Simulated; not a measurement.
**Spin–orbit splittings in ThAs**

```
Th As
1.0
     0.00000    2.98600    2.98600
     2.98600    0.00000    2.98600
     2.98600    2.98600    0.00000
Th As
1 1
Direct
  0.00000 0.00000 0.00000
  0.50000 0.50000 0.50000
```

Atom numbers follow the list: Th1, As2.

Conventional cell: a = 5.972 Å, b = 5.972 Å, c = 5.972 Å, α = 90.00°, β = 90.00°, γ = 90.00°. Th (atom 1) has 6 As at 2.99 Å as nearest neighbours. As (atom 2) has 6 Th at 2.99 Å as nearest neighbours.

The cell is COD entry 9008741, as deposited and not checked against the literature; nothing was relaxed.

Methods: DFT, PBE, all-electron LAPW, scalar-relativistic; DFT, PBE, all-electron LAPW, Dirac equation with spin-orbit coupling.

Sampling and basis: a Γ-centred 11×11×11 k mesh, Fermi–Dirac smearing of 0.08 eV, basis error target 1 meV/atom, no spin polarisation.

Levels between -4 and 1 eV, each run counted from its own valence-band top where it has a gap, else its Fermi level. Scalar levels are listed once for both spins; with the coupling every spinor state is counted. Levels near the edges of the range can cross them.

Problem. At Γ (0.000, 0.000, 0.000) the scalar-relativistic levels are -1.57 (×3), 0.16 (×3). What are they with spin–orbit coupling?

Solution. -1.82 (×2), -1.45 (×4), 0.03 (×4), 0.32 (×2).

Problem. At W (0.500, 0.250, 0.750) the scalar-relativistic levels are -3.54, -2.37 (×2), 0.57 (×2). What are they with spin–orbit coupling?

Solution. -3.56 (×2), -2.76 (×2), -2.08 (×2), 0.59 (×4).

Time and hardware: of two timed runs behind this (inputs of 2 atoms), the shorter took 18 s of wall time and the longer 1.9 min, on one thread of AMD EPYC 9R14 (Zen 4), where recorded. Launch command of the longer: `dft run input.yaml --threads 1 --pin off --max-ram 2048MiB --backend cpu --events-out ev --progress --plain --runs-dir out`. Some hosts were shared with other jobs. The program was a development build.
